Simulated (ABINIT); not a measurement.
# InTe (Fm-3m) in ABINIT: single point with PBE

Aim: the single point of InTe with PBE.

All numbers are computed with ABINIT 10.8.3 (patched build); they aren't measurements. Logs are shortened: lines on timing, memory, paths and dates and some standing lists are left out, and cuts for length are marked. The log counts tension as positive stress, the text compression.

## 1. The structure

It takes space group Fm-3m (No. 225, cubic). Conventional cell: a = 6.160 Å, b = 6.160 Å, c = 6.160 Å, α = 90.00°, β = 90.00°, γ = 90.00°. Te (site symmetry m-3m) has 6 In at 3.08 Å as nearest neighbours. In (site symmetry m-3m) is surrounded by 6 Te at 3.08 Å.

## 2. Single point, PBE

File run.abi:

```
# Pseudopotentials
pp_dirpath "./"
pseudos "Te.upf, In.upf"

# Structure
acell 3*1.0
rprim
     0.0000000000     5.8203564638     5.8203564638
     5.8203564638     0.0000000000     5.8203564638
     5.8203564638     5.8203564638     0.0000000000
ntypat 2
znucl 52 49
natom 2
typat 1 2
xcart
     5.8203564638     5.8203564638     5.8203564638
     0.0000000000     0.0000000000     0.0000000000

# Plane-wave basis
ecut 35.0

# k points
kptopt 1
ngkpt 6 6 6
nshiftk 1
shiftk 0.0 0.0 0.0

# Exchange and correlation
ixc 11

# Bands and occupations
nband 19
occopt 3
tsmear 0.00183747

# SCF cycle
nstep 100
tolvrs 1.0e-10

# Output
iomode 3
prtwf 0
prteig 0
prtebands 0
prtden 1
prtvha 1
prtvclmb 1
prtpot 1
prtelf 1
```

Potentials or basis: PseudoDojo NC SR PBE v0.4.1 standard.

Command:

```
$ mpirun --bind-to none -np 4 abinit run.abi > log 2>&1
```

run.abo:

```text
.Version 10.8.3 of ABINIT
 Symmetries : space group Fm -3 m (#225); Bravais cF (face-center cubic)
================================================================================
 Values of the parameters that define the memory need of the present run
     intxc =       0    ionmov =       0      iscf =       7    lmnmax =       6
     lnmax =       6     mgfft =      45  mpssoang =       3    mqgrid =    3001
     natom =       2  nloc_mem =       1    nspden =       1   nspinor =       1
    nsppol =       1      nsym =      48    n1xccc =    2501    ntypat =       2
    occopt =       3   xclevel =       2
       mpw =        3924          nfft =       91125          nkpt =          16
================================================================================
================================================================================

--------------------------------------------------------------------------------
------------- Echo of variables that govern the present computation ------------
--------------------------------------------------------------------------------
 -outvars: echo values of preprocessed input variables --------
            acell      1.0000000000E+00  1.0000000000E+00  1.0000000000E+00 Bohr
              amu      1.27600000E+02  1.14820000E+02
             ecut      3.50000000E+01 Hartree
              ixc          11
         kptrlatt        6    0    0      0    6    0      0    0    6
          kptrlen      4.93873623E+01
            natom           2
            nband          19
            ngfft          45      45      45
             nkpt          16
            nstep         100
             nsym          48
           ntypat           2
           occopt           3
        prtebands           0
           prteig           0
           prtelf           1
           prtpot           1
         prtvclmb           1
           prtvha           1
            prtwf           0
            rprim      0.0000000000E+00  5.8203564638E+00  5.8203564638E+00
                       5.8203564638E+00  0.0000000000E+00  5.8203564638E+00
                       5.8203564638E+00  5.8203564638E+00  0.0000000000E+00
          spgroup         225
           tolvrs      1.00000000E-10
           tsmear      1.83747000E-03 Hartree
            typat      1  2
           xangst      3.0799999979E+00  3.0799999979E+00  3.0799999979E+00
                       0.0000000000E+00  0.0000000000E+00  0.0000000000E+00
            xcart      5.8203564638E+00  5.8203564638E+00  5.8203564638E+00
                       0.0000000000E+00  0.0000000000E+00  0.0000000000E+00
             xred      5.0000000000E-01  5.0000000000E-01  5.0000000000E-01
                       0.0000000000E+00  0.0000000000E+00  0.0000000000E+00
            znucl       52.00000   49.00000

================================================================================

 chkinp: Checking input parameters for consistency.

================================================================================
== DATASET  1 ==================================================================

--- !DatasetInfo
iteration_state: {dtset: 1, }
dimensions: {natom: 2, nkpt: 16, mband: 19, nsppol: 1, nspinor: 1, nspden: 1, mpw: 3924, }
cutoff_energies: {ecut:  35.0, pawecutdg:  -1.0, }
electrons: {nelect:   2.90000000E+01, charge:   0.00000000E+00, occopt:   3.00000000E+00, tsmear:   1.83747000E-03, }
meta: {optdriver: 0, ionmov: 0, optcell: 0, iscf: 7, paral_kgb: 0, }
...

 Exchange-correlation functional for the present dataset will be:
  GGA: Perdew-Burke-Ernzerhof functional - ixc=11
  J.P.Perdew, K.Burke, M.Ernzerhof, PRL 77, 3865 (1996)

 Real(R)+Recip(G) space primitive vectors, cartesian coordinates (Bohr,Bohr^-1):
 R(1)=  0.0000000  5.8203565  5.8203565  G(1)= -0.0859054  0.0859054  0.0859054
 R(2)=  5.8203565  0.0000000  5.8203565  G(2)=  0.0859054 -0.0859054  0.0859054
 R(3)=  5.8203565  5.8203565  0.0000000  G(3)=  0.0859054  0.0859054 -0.0859054
 Unit cell volume ucvol=  3.9434719E+02 bohr^3
 Angles (23,13,12)=  6.00000000E+01  6.00000000E+01  6.00000000E+01 degrees

 getcut: wavevector=  0.0000  0.0000  0.0000  ngfft=  45  45  45
         ecut(hartree)=     35.000   => boxcut(ratio)=   2.00719

--- Pseudopotential description ------------------------------------------------
- pspini: atom type   1  psp file is ./Te.upf
12 -101130 2 -1 1294                          pspcod,pspxc,lmax,lloc,mmax
     nproj     2     2     2

- pspini: atom type   2  psp file is ./In.upf
12 -101130 2 -1 1964                          pspcod,pspxc,lmax,lloc,mmax
     nproj     2     2     2

   1.79952976E+03                                ecore*ucvol(ha*bohr**3)
--------------------------------------------------------------------------------

================================================================================

--- !BeginCycle
iteration_state: {dtset: 1, }
solver: {iscf: 7, nstep: 100, nline: 4, wfoptalg: 0, }
tolerances: {tolvrs: 1.00E-10, }
...

     iter   Etot(hartree)      deltaE(h)  residm     vres2
 ETOT  1  -170.60277995288    -1.706E+02 5.788E-01 1.227E+02
 ETOT  2  -171.31597558409    -7.132E-01 2.097E-02 8.212E+01
 ETOT  3  -171.32849784854    -1.252E-02 6.020E-03 7.784E+00
 ETOT  4  -171.32966973307    -1.172E-03 1.298E-03 1.417E-01
 ETOT  5  -171.32968548336    -1.575E-05 1.916E-04 2.358E-02
 ETOT  6  -171.32968890902    -3.426E-06 1.058E-04 3.601E-04
 ETOT  7  -171.32968895633    -4.731E-08 3.013E-05 8.452E-06
 ETOT  8  -171.32968895782    -1.485E-09 3.393E-05 1.526E-06
 ETOT  9  -171.32968895810    -2.817E-10 1.673E-05 1.358E-08
 ETOT 10  -171.32968895810    -4.263E-13 2.899E-05 2.996E-10
 ETOT 11  -171.32968895809     5.940E-12 1.472E-05 6.938E-11

 At SCF step   11       vres2   =  6.94E-11 < tolvrs=  1.00E-10 =>converged.

 Compute ELF
--------------------------------------------------------------------------------

 Compute kinetic energy density

 Compute gradient of the electron density
 Electron Localization Function (ELF) [min:0;max:1]
)     Maximum=    6.6255E-01  at reduced coord.    0.3111    0.6889    0.7111
)     Minimum=    6.2897E-07  at reduced coord.    0.5111    0.4889    0.4889
   Integrated=    1.1594E+02

--------------------------------------------------------------------------------
 End of ELF section

 Cartesian components of stress tensor (hartree/bohr^3)
  sigma(1 1)= -9.43993658E-05  sigma(3 2)=  0.00000000E+00
  sigma(2 2)= -9.43993658E-05  sigma(3 1)=  0.00000000E+00
  sigma(3 3)= -9.43993658E-05  sigma(2 1)=  0.00000000E+00

--- !ResultsGS
iteration_state: {dtset: 1, }
comment   : Summary of ground state results
lattice_vectors:
- [  0.0000000,   5.8203565,   5.8203565, ]
- [  5.8203565,   0.0000000,   5.8203565, ]
- [  5.8203565,   5.8203565,   0.0000000, ]
lattice_lengths: [   8.23123,    8.23123,    8.23123, ]
lattice_angles: [ 60.000,  60.000,  60.000, ] # degrees, (23, 13, 12)
lattice_volume:   3.9434719E+02
convergence: {deltae:  5.940E-12, res2:  6.938E-11, residm:  1.472E-05, diffor: null, }
etotal    :  -1.71329689E+02
entropy   :   0.00000000E+00
fermie    :   2.11576801E-01
cartesian_stress_tensor: # hartree/bohr^3
- [ -9.43993658E-05,   0.00000000E+00,   0.00000000E+00, ]
- [  0.00000000E+00,  -9.43993658E-05,   0.00000000E+00, ]
- [  0.00000000E+00,   0.00000000E+00,  -9.43993658E-05, ]
pressure_GPa:   2.7773E+00
xred      :
- [  5.0000E-01,   5.0000E-01,   5.0000E-01, Te]
- [  0.0000E+00,   0.0000E+00,   0.0000E+00, In]
cartesian_forces: # hartree/bohr
- [ -0.00000000E+00,  -0.00000000E+00,  -0.00000000E+00, ]
- [ -0.00000000E+00,  -0.00000000E+00,  -0.00000000E+00, ]
force_length_stats: {min:   0.00000000E+00, max:   0.00000000E+00, mean:   0.00000000E+00, }
...

 Integrated electronic density in atomic spheres:
 ------------------------------------------------
 Atom  Sphere_radius  Integrated_density
    1        2.00000         11.93100399
    2        2.00000          9.91216678
================================================================================

 ----iterations are completed or convergence reached----

 Mean square residual over all n,k,spin=   97.010E-09; max=  14.723E-06
 reduced coordinates (array xred) for    2 atoms
       0.500000000000      0.500000000000      0.500000000000
       0.000000000000      0.000000000000      0.000000000000
 rms dE/dt=  0.0000E+00; max dE/dt=  0.0000E+00; dE/dt below (all hartree)
    1       0.000000000000      0.000000000000      0.000000000000
    2       0.000000000000      0.000000000000      0.000000000000

 cartesian coordinates (angstrom) at end:
    1      3.07999999788542     3.07999999788542     3.07999999788542
    2      0.00000000000000     0.00000000000000     0.00000000000000

 cartesian forces (hartree/bohr) at end:
    1     -0.00000000000000    -0.00000000000000    -0.00000000000000
    2     -0.00000000000000    -0.00000000000000    -0.00000000000000
 frms,max,avg= 0.0000000E+00 0.0000000E+00   0.000E+00  0.000E+00  0.000E+00 h/b

 cartesian forces (eV/Angstrom) at end:
    1     -0.00000000000000    -0.00000000000000    -0.00000000000000
    2     -0.00000000000000    -0.00000000000000    -0.00000000000000
 frms,max,avg= 0.0000000E+00 0.0000000E+00   0.000E+00  0.000E+00  0.000E+00 e/A
 length scales=  1.000000000000  1.000000000000  1.000000000000 bohr
              =  0.529177210544  0.529177210544  0.529177210544 angstroms
 Fermi (or HOMO) energy (hartree) =   0.21158   Average Vxc (hartree)=  -0.37300
 Eigenvalues (hartree) for nkpt=  16  k points:
 kpt#   1, nband= 19, wtk=  0.00463, kpt=  0.0000  0.0000  0.0000 (reduced coord)
  -1.14565   -1.14565   -1.14559   -1.14559   -1.14559   -0.32403   -0.32403   -0.32331
  -0.32331   -0.32331   -0.24697    0.13573    0.15728    0.15728    0.15728    0.41485
   0.41485    0.41490    0.42201
      occupation numbers for kpt#   1
   2.00000    2.00000    2.00000    2.00000    2.00000    2.00000    2.00000    2.00000
   2.00000    2.00000    2.00000    2.00000    2.00000    2.00000    2.00000    0.00000
   0.00000    0.00000    0.00000
 prteigrs : prtvol=0 or 1, do not print more k-points.

--- !EnergyTerms
iteration_state     : {dtset: 1, }
comment             : Components of total free energy in Hartree
kinetic             :  9.88825665188005E+01
hartree             :  4.02375820067503E+01
xc                  : -4.46924729609290E+01
Ewald energy        : -1.03167876251807E+02
psp_core            :  4.56331329284930E+00
local_psp           : -1.22839433801064E+02
non_local_psp       : -4.43126659401391E+01
internal            : -1.71328987135539E+02
'-kT*entropy'       : -7.01822552227260E-04
total_energy        : -1.71329688958091E+02
total_energy_eV     : -4.66211834164241E+03
band_energy         : -1.44524242338581E+01
...

 Cartesian components of stress tensor (hartree/bohr^3)
  sigma(1 1)= -9.43993658E-05  sigma(3 2)=  0.00000000E+00
  sigma(2 2)= -9.43993658E-05  sigma(3 1)=  0.00000000E+00
  sigma(3 3)= -9.43993658E-05  sigma(2 1)=  0.00000000E+00

-Cartesian components of stress tensor (GPa)         [Pressure=  2.7773E+00 GPa]
- sigma(1 1)= -2.77732523E+00  sigma(3 2)=  0.00000000E+00
- sigma(2 2)= -2.77732523E+00  sigma(3 1)=  0.00000000E+00
- sigma(3 3)= -2.77732523E+00  sigma(2 1)=  0.00000000E+00

== END DATASET(S) ==============================================================
================================================================================

 -outvars: echo values of variables after computation  --------
            acell      1.0000000000E+00  1.0000000000E+00  1.0000000000E+00 Bohr
           etotal     -1.7132968896E+02
            fcart     -0.0000000000E+00 -0.0000000000E+00 -0.0000000000E+00
                      -0.0000000000E+00 -0.0000000000E+00 -0.0000000000E+00
            rprim      0.0000000000E+00  5.8203564638E+00  5.8203564638E+00
                       5.8203564638E+00  0.0000000000E+00  5.8203564638E+00
                       5.8203564638E+00  5.8203564638E+00  0.0000000000E+00
           strten     -9.4399365837E-05 -9.4399365837E-05 -9.4399365837E-05
                       0.0000000000E+00  0.0000000000E+00  0.0000000000E+00
           xangst      3.0799999979E+00  3.0799999979E+00  3.0799999979E+00
                       0.0000000000E+00  0.0000000000E+00  0.0000000000E+00
             xred      5.0000000000E-01  5.0000000000E-01  5.0000000000E-01
                       0.0000000000E+00  0.0000000000E+00  0.0000000000E+00
 Calculation completed.
```

Run time: 12 s. Hardware: 4 MPI ranks of Arm Neoverse V2, shared host; peak memory 0.32 GiB.

What came out:

```yaml
Free_energy: -4662.1183 eV
Pressure: 2.8 GPa
Band_gap_on_the_k_mesh: none (metal or under the smearing width)
Valence_electrons_inside_the_program's_atomic_spheres: Te 11.93; In 9.91
```

Spin-orbit coupling is left out, which matters for the levels of Te.
